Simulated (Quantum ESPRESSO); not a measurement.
# KNbO3 (Pm-3m) in Quantum ESPRESSO: convergence with wavefunction cutoff

Aim: find how far wavefunction cutoff must go before the results for KNbO3 settle, at PBEsol. This setting moves, with any that are tied to it; all else stays.

Program: Quantum ESPRESSO 7.5. These are calculated values, not measurements. Logs are shortened: lines on timing, memory, paths and dates and some standing lists are left out, and cuts for length are marked.

**1. Starting point**

The structure is cubic, space group Pm-3m (No. 221). The conventional cell has a = 4.029 Å, b = 4.029 Å, c = 4.029 Å, α = 90.00°, β = 90.00°, γ = 90.00°. Nb (site symmetry m-3m) has 6 O at 2.01 Å as nearest neighbours. K (site symmetry m-3m) has 12 O at 2.85 Å as nearest neighbours. Around O (site symmetry 4/mmm) lie 2 Nb at 2.01 Å.

Measurements of this composition are mostly on another form, of space group No. 38.

**2. With wavefunction cutoff 18 Ry**

The input, pw.in:

```
&CONTROL
  calculation = 'scf'
  prefix = 'pwscf'
  outdir = './tmp'
  pseudo_dir = './pseudo'
  tprnfor = .true.
  tstress = .true.
  disk_io = 'nowf'
/
&SYSTEM
  ibrav = 0
  nat = 5
  ntyp = 3
  ecutwfc = 18
  ecutrho = 360
  nbnd = 28
  occupations = 'smearing'
  smearing = 'mp'
  degauss = 0.00999582
/
&ELECTRONS
  conv_thr = 1d-09
  electron_maxstep = 120
  mixing_beta = 0.5
/
ATOMIC_SPECIES
Nb    92.9064 nb_pbesol_v1.uspp.F.UPF
K     39.0983 k_pbesol_v1.4.uspp.F.UPF
O     15.9990 o_pbesol_v1.2.uspp.F.UPF
CELL_PARAMETERS angstrom
   4.0291827800    0.0000000000    0.0000000000
   0.0000000000    4.0291827800    0.0000000000
   0.0000000000    0.0000000000    4.0291827800
ATOMIC_POSITIONS crystal
Nb     0.5000000000    0.5000000000    0.5000000000
K      0.0000000000    0.0000000000    0.0000000000
O      0.5000000000    0.5000000000    0.0000000000
O      0.5000000000    0.0000000000    0.5000000000
O      0.0000000000    0.5000000000    0.5000000000
K_POINTS automatic
7 7 7 0 0 0
```

Potentials or basis: GBRV 1.5 PBEsol.

Command:

```bash
$ OMP_NUM_THREADS=1 pw.x -in pw.in > pw.out
```

Run time: 18 s. Hardware: 1 thread of Arm Neoverse V2, shared host; peak memory 0.21 GiB.

What came out:

```
Free energy            : -3685.3390 eV
Pressure               : -123.2 GPa
Band gap on the k mesh : 1.58 eV, indirect (least direct gap 2.06 eV)
```

**3. With wavefunction cutoff 22 Ry**

pw.in, as its differences from that of step 2:

```diff
@@ -13,3 +13,3 @@
   ntyp = 3
-  ecutwfc = 18
+  ecutwfc = 22
   ecutrho = 360
```

Potentials or basis: GBRV 1.5 PBEsol.

Command:

```bash
$ OMP_NUM_THREADS=1 pw.x -in pw.in > pw.out
```

It took 19 s on 1 thread of Arm Neoverse V2, shared host; peak memory 0.21 GiB.

Results:

| Property | Result |
| --- | --- |
| Free energy | -3695.4138 eV |
| Pressure | -61.0 GPa |
| Band gap on the k mesh | 1.44 eV, indirect (least direct gap 2.04 eV) |

**4. With wavefunction cutoff 27 Ry**

pw.in, as its differences from that of step 3:

```diff
@@ -13,3 +13,3 @@
   ntyp = 3
-  ecutwfc = 22
+  ecutwfc = 27
   ecutrho = 360
```

Command:

```bash
$ OMP_NUM_THREADS=1 pw.x -in pw.in > pw.out
```

Wall time 20 s (1 thread of Arm Neoverse V2, shared host); peak memory 0.22 GiB.

Results:

| Item | Value |
| --- | --- |
| Free energy | -3699.7751 eV |
| Pressure | -24.4 GPa |
| Band gap on the k mesh | 1.54 eV, indirect (least direct gap 2.12 eV) |

**5. With wavefunction cutoff 31 Ry**

pw.in, as its differences from that of step 4:

```diff
@@ -13,3 +13,3 @@
   ntyp = 3
-  ecutwfc = 27
+  ecutwfc = 31
   ecutrho = 360
```

Command:

```bash
$ OMP_NUM_THREADS=1 pw.x -in pw.in > pw.out
```

It took 24 s on 1 thread of Arm Neoverse V2, shared host; peak memory 0.22 GiB.

Results:

```
Free energy            : -3700.8351 eV
Pressure               : -12.8 GPa
Band gap on the k mesh : 1.53 eV, indirect (least direct gap 2.14 eV)
```

**6. With wavefunction cutoff 36 Ry**

pw.in, as its differences from that of step 5:

```diff
@@ -13,3 +13,3 @@
   ntyp = 3
-  ecutwfc = 31
+  ecutwfc = 36
   ecutrho = 360
```

Potentials or basis: GBRV 1.5 PBEsol.

Command:

```bash
$ OMP_NUM_THREADS=1 pw.x -in pw.in > pw.out
```

Wall time 25 s (1 thread of Arm Neoverse V2, shared host); peak memory 0.22 GiB.

It converged, with:

* Free energy: -3701.2158 eV
* Pressure: -7.4 GPa
* Band gap on the k mesh: 1.53 eV, indirect (least direct gap 2.13 eV)

**7. With wavefunction cutoff 40 Ry**

pw.in, as its differences from that of step 6:

```diff
@@ -13,3 +13,3 @@
   ntyp = 3
-  ecutwfc = 36
+  ecutwfc = 40
   ecutrho = 360
```

Command:

```bash
$ OMP_NUM_THREADS=1 pw.x -in pw.in > pw.out
```

It took 26 s on 1 thread of Arm Neoverse V2, shared host; peak memory 0.22 GiB.

Results (log left out):

```yaml
Free_energy: -3701.2927 eV
Pressure: -6.2 GPa
Band_gap_on_the_k_mesh: 1.52 eV, indirect (least direct gap 2.13 eV)
```

**8. With wavefunction cutoff 45 Ry**

pw.in, as its differences from that of step 7:

```diff
@@ -13,3 +13,3 @@
   ntyp = 3
-  ecutwfc = 40
+  ecutwfc = 45
   ecutrho = 360
```

Command:

```bash
$ OMP_NUM_THREADS=1 pw.x -in pw.in > pw.out
```

It took 36 s on 1 thread of Arm Neoverse V2, shared host; peak memory 0.23 GiB.

It converged, with:

```
Free energy            : -3701.3280 eV
Pressure               : -5.8 GPa
Band gap on the k mesh : 1.52 eV, indirect (least direct gap 2.13 eV)
```

**9. With wavefunction cutoff 54 Ry**

pw.in, as its differences from that of step 8:

```diff
@@ -13,4 +13,4 @@
   ntyp = 3
-  ecutwfc = 45
-  ecutrho = 360
+  ecutwfc = 54
+  ecutrho = 432
   nbnd = 28
```

Potentials or basis: GBRV 1.5 PBEsol.

Command:

```bash
$ OMP_NUM_THREADS=1 pw.x -in pw.in > pw.out
```

It took 42 s on 1 thread of Arm Neoverse V2, shared host; peak memory 0.29 GiB.

Results (log left out):

| Item | Value |
| --- | --- |
| Free energy | -3701.3575 eV |
| Pressure | -5.7 GPa |
| Band gap on the k mesh | 1.52 eV, indirect (least direct gap 2.13 eV) |

**10. With wavefunction cutoff 68 Ry**

pw.in, as its differences from that of step 9:

```diff
@@ -13,4 +13,4 @@
   ntyp = 3
-  ecutwfc = 54
-  ecutrho = 432
+  ecutwfc = 68
+  ecutrho = 544
   nbnd = 28
```

Potentials or basis: GBRV 1.5 PBEsol.

Command:

```bash
$ OMP_NUM_THREADS=1 pw.x -in pw.in > pw.out
```

pw.out:

```text
This program is part of the open-source Quantum ESPRESSO suite
     for quantum simulation of materials; please cite
[... 9 lines left out ...]
     --------------------
     sticks:   dense  smooth     PW     G-vecs:    dense   smooth      PW
     Sum        2509    1245    357                94533    33371    5185

     Using Slab Decomposition

     bravais-lattice index     =            0
     lattice parameter (alat)  =       7.6141  a.u.
     unit-cell volume          =     441.4154 (a.u.)^3
     number of atoms/cell      =            5
     number of atomic types    =            3
     number of electrons       =        40.00
     number of Kohn-Sham states=           28
     kinetic-energy cutoff     =      68.0000  Ry
     charge density cutoff     =     544.0000  Ry
     scf convergence threshold =      1.0E-09
     mixing beta               =       0.5000
     number of iterations used =            8  plain     mixing
     Exchange-correlation= SLA  PW   PSX  PSC
                           (   1   4  10   8   0   0   0)

     celldm(1)=   7.614052  celldm(2)=   0.000000  celldm(3)=   0.000000
     celldm(4)=   0.000000  celldm(5)=   0.000000  celldm(6)=   0.000000

     crystal axes: (cart. coord. in units of alat)
               a(1) = (   1.000000   0.000000   0.000000 )
               a(2) = (   0.000000   1.000000   0.000000 )
               a(3) = (   0.000000   0.000000   1.000000 )

     reciprocal axes: (cart. coord. in units 2 pi/alat)
               b(1) = (  1.000000  0.000000  0.000000 )
               b(2) = (  0.000000  1.000000  0.000000 )
               b(3) = (  0.000000  0.000000  1.000000 )

     PseudoPot. # 1 for Nb read from file:
     nb_pbesol_v1.uspp.F.UPF
     Pseudo is Ultrasoft + core correction, Zval = 13.0
     Generated by new atomic code, or converted to UPF format
     Using radial grid of  887 points,  6 beta functions with:
                l(1) =   0
                l(2) =   0
                l(3) =   1
                l(4) =   1
                l(5) =   2
                l(6) =   2
     Q(r) pseudized with  6 coefficients,  rinner =    1.000   1.000   1.000
                                                       1.000   1.000

     PseudoPot. # 2 for K  read from file:
     k_pbesol_v1.4.uspp.F.UPF
     Pseudo is Ultrasoft + core correction, Zval =  9.0
     Generated by new atomic code, or converted to UPF format
     Using radial grid of  841 points,  6 beta functions with:
                l(1) =   0
                l(2) =   0
                l(3) =   1
                l(4) =   1
                l(5) =   2
                l(6) =   2
     Q(r) pseudized with  6 coefficients,  rinner =    1.500   1.500   1.500
                                                       1.500   1.500

     PseudoPot. # 3 for O  read from file:
     o_pbesol_v1.2.uspp.F.UPF
     Pseudo is Ultrasoft + core correction, Zval =  6.0
     Generated by new atomic code, or converted to UPF format
     Using radial grid of  737 points,  5 beta functions with:
                l(1) =   0
                l(2) =   0
                l(3) =   1
                l(4) =   1
                l(5) =   2
     Q(r) pseudized with  8 coefficients,  rinner =    0.900   0.900   0.900
                                                       0.900   0.900

     atomic species   valence    mass     pseudopotential
     Nb               13.00    92.90640     Nb( 1.00)
     K                 9.00    39.09830     K ( 1.00)
     O                 6.00    15.99900     O ( 1.00)

     48 Sym. Ops., with inversion, found

   Cartesian axes

     site n.     atom                  positions (alat units)
         1        Nb     tau(   1) = (   0.5000000   0.5000000   0.5000000  )
         2        K      tau(   2) = (   0.0000000   0.0000000   0.0000000  )
         3        O      tau(   3) = (   0.5000000   0.5000000   0.0000000  )
         4        O      tau(   4) = (   0.5000000   0.0000000   0.5000000  )
         5        O      tau(   5) = (   0.0000000   0.5000000   0.5000000  )

     number of k points=    20  Methfessel-Paxton smearing, width (Ry)=  0.0100
                       cart. coord. in units 2pi/alat
        k(    1) = (   0.0000000   0.0000000   0.0000000), wk =   0.0058309
        k(    2) = (   0.0000000   0.0000000   0.1428571), wk =   0.0349854
        k(    3) = (   0.0000000   0.0000000   0.2857143), wk =   0.0349854
        k(    4) = (   0.0000000   0.0000000   0.4285714), wk =   0.0349854
        k(    5) = (   0.0000000   0.1428571   0.1428571), wk =   0.0699708
        k(    6) = (   0.0000000   0.1428571   0.2857143), wk =   0.1399417
[... 12 lines left out ...]
        k(   19) = (   0.2857143   0.4285714   0.4285714), wk =   0.1399417
        k(   20) = (   0.4285714   0.4285714   0.4285714), wk =   0.0466472

     Dense  grid:    94533 G-vectors     FFT dimensions: (  60,  60,  60)

     Smooth grid:    33371 G-vectors     FFT dimensions: (  40,  40,  40)

     Check: negative core charge=   -0.000003

     Initial potential from superposition of free atoms

     starting charge      39.4938, renormalised to      40.0000
     Starting wfcs are   33 randomized atomic wfcs

     Self-consistent Calculation

     iteration #  1     ecut=    68.00 Ry     beta= 0.50
     Davidson diagonalization with overlap
     ethr =  1.00E-02,  avg # of iterations =  6.8

     total energy              =    -271.14488243 Ry
     estimated scf accuracy    <       2.32027473 Ry

     iteration #  2     ecut=    68.00 Ry     beta= 0.50
     Davidson diagonalization with overlap
     ethr =  5.80E-03,  avg # of iterations =  2.1
[... 25 lines left out ...]
     iteration #  6     ecut=    68.00 Ry     beta= 0.50
     Davidson diagonalization with overlap
     ethr =  9.90E-05,  avg # of iterations =  1.3

     total energy              =    -272.04569688 Ry
     estimated scf accuracy    <       0.00033123 Ry

     iteration #  7     ecut=    68.00 Ry     beta= 0.50
     Davidson diagonalization with overlap
     c_bands:  1 eigenvalues not converged
     ethr =  8.28E-07,  avg # of iterations =  7.7

     total energy              =    -272.04604967 Ry
     estimated scf accuracy    <       0.00023073 Ry

     iteration #  8     ecut=    68.00 Ry     beta= 0.50
     Davidson diagonalization with overlap
     ethr =  5.77E-07,  avg # of iterations =  1.0

     total energy              =    -272.04604869 Ry
     estimated scf accuracy    <       0.00003602 Ry
[... 26 lines left out ...]
     total energy              =    -272.04605906 Ry
     estimated scf accuracy    <          3.1E-09 Ry

     iteration # 13     ecut=    68.00 Ry     beta= 0.50
     Davidson diagonalization with overlap
     ethr =  4.95E-12,  avg # of iterations =  1.9

     End of self-consistent calculation

          k = 0.0000 0.0000 0.0000 (  4139 PWs)   bands (ev):

   -46.7946 -22.8910 -22.8910 -22.8910 -19.0645  -8.9257  -8.4702  -8.4702
    -2.6776  -2.6776  -2.6776   5.8160   5.8160   5.8160   7.0301   7.0301
     7.0301   7.4163   7.4163   7.4163   9.5457   9.5457   9.5457  13.2887
    13.2887  14.5443  16.0176  16.0176

          k = 0.0000 0.0000 0.1429 (  4144 PWs)   bands (ev):

   -46.7943 -22.9145 -22.8901 -22.8901 -19.0596  -8.8836  -8.4661  -8.3554
    -2.6710  -2.6710  -2.6531   5.3482   5.7832   5.7832   6.7137   6.7137
     6.8910   6.9417   7.3274   7.3274   9.5664  10.1403  10.1403  13.2920
    14.0466  14.9669  16.2700  16.2816
[... 120 lines left out ...]
          k = 0.4286 0.4286 0.4286 (  4182 PWs)   bands (ev):

   -46.7902 -22.9961 -22.9959 -22.9959 -19.0161  -7.6399  -7.6004  -7.6004
    -2.8939  -2.8939  -2.8552   2.9557   2.9557   3.7029   4.2195   4.2966
     4.2966   7.9714   7.9714   8.0214  13.0967  13.1302  13.1302  17.0416
    17.0416  17.0599  18.5195  18.7463

     the Fermi energy is     8.7661 ev

!    total energy              =    -272.04605906 Ry
     estimated scf accuracy    <          4.8E-11 Ry
     smearing contrib. (-TS)   =       0.00000000 Ry
     internal energy E=F+TS    =    -272.04605906 Ry

     The total energy is F=E-TS. E is the sum of the following terms:
     one-electron contribution =     -76.15055448 Ry
     hartree contribution      =      58.18140065 Ry
     xc contribution           =     -48.81649086 Ry
     ewald contribution        =    -205.26041437 Ry

     convergence has been achieved in  13 iterations

     Forces acting on atoms (cartesian axes, Ry/au):

     atom    1 type  1   force =     0.00000000    0.00000000    0.00000000
     atom    2 type  2   force =     0.00000000    0.00000000    0.00000000
     atom    3 type  3   force =     0.00000000    0.00000000    0.00000000
     atom    4 type  3   force =     0.00000000    0.00000000    0.00000000
     atom    5 type  3   force =     0.00000000    0.00000000    0.00000000

     Total force =     0.000000     Total SCF correction =     0.000000

     Computing stress (Cartesian axis) and pressure

          total   stress  (Ry/bohr**3)                   (kbar)     P=      -56.27
  -0.00038250   0.00000000   0.00000000          -56.27        0.00        0.00
   0.00000000  -0.00038250   0.00000000            0.00      -56.27        0.00
   0.00000000   0.00000000  -0.00038250            0.00        0.00      -56.27

=------------------------------------------------------------------------------=
   JOB DONE.
=------------------------------------------------------------------------------=
```

It took 63 s on 1 thread of Arm Neoverse V2, shared host; peak memory 0.4 GiB.

Results:

```
Free energy            : -3701.3752 eV
Pressure               : -5.6 GPa
Band gap on the k mesh : 1.52 eV, indirect (least direct gap 2.13 eV)
```

**11. Result**

```tsv
wavefunction cutoff	energy less the tightest run, at zero smearing (meV/atom)	pressure (GPa)	gap on the mesh (eV)	SCF cycles	CPU time (s)	peak memory (GiB)
18 Ry	3207.25	-123.19	1.580	11	18	0.21
22 Ry	1192.27	-60.97	1.441	11	19	0.21
27 Ry	320.03	-24.42	1.545	12	20	0.22
31 Ry	108.01	-12.76	1.529	12	24	0.22
36 Ry	31.87	-7.37	1.526	11	25	0.22
40 Ry	16.50	-6.18	1.525	12	26	0.22
45 Ry	9.44	-5.85	1.524	13	36	0.23
54 Ry	3.55	-5.74	1.524	12	42	0.29
68 Ry	0.00	-5.63	1.524	13	63	0.4
```

Against the tightest run, the gap on the mesh stays within 0.01 eV from 31 Ry on. Not settled before the last step: the energy (to 1 meV/atom), the pressure (to 0.1 GPa). The tightest run that finished is the yardstick and may itself not be fully converged.

Caveats: this smearing can shift energies of a crystal with a gap; an odd mesh through Γ misses points on the zone boundary, where band edges often lie.
